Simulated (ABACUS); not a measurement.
ScAs under changes of volume

One of the cells (20.391 Å³/atom); the others are scaled copies at fixed shape and fractional positions:

```
CELL_PARAMETERS angstrom
0.00000 2.73200 2.73200
2.73200 0.00000 2.73200
2.73200 2.73200 0.00000
ATOMIC_POSITIONS crystal
As 0.50000 0.50000 0.50000
Sc 0.00000 0.00000 0.00000
```

```yaml
Program: ABACUS 3.10.1
Functional: PBE
Potentials_or_basis: PseudoDojo NC SR 0.4.1 PBE standard
Cutoff: 1143 eV
Density_cutoff: 4572 eV
Basis: plane waves
k_mesh: 8 × 8 × 8
Occupations: fermi-dirac, width 0.05 eV
Spin: no spin polarisation
```

| volume (Å³/atom) | energy over the lowest point (meV/atom) | pressure (GPa) |
| --- | --- | --- |
| 19.168 | ? | ? |
| 19.576 | 14.97 | 5.0 |
| 19.983 | 4.96 | 2.9 |
| 20.391 | 0.00 | 1.0 |
| 20.799 | 3.32 | -0.5 |
| 21.207 | 6.62 | -2.1 |
| 21.615 | 17.48 | -3.4 |

Q: What does the run at 19.168 Å³/atom give?

A: Energy over the lowest point 30.55 meV/atom; pressure 7.3 GPa.

The energies don't lie on one smooth curve, so no fit is given. The run at 20.799 Å³/atom lies farthest off, from a change of basis, grid or state.

Energies are extrapolated to zero smearing.

Cost: 7 timed runs behind this (PBE equation of state; inputs of 2 atoms) needed 6.2 to 14 s of wall time each (median 7.2 s), on 4 MPI ranks of Intel Xeon 6975P-C (Granite Rapids). Launch command: `OMP_NUM_THREADS=1 mpirun -np 4 abacus > log`. The hosts were shared, so the times are rough.
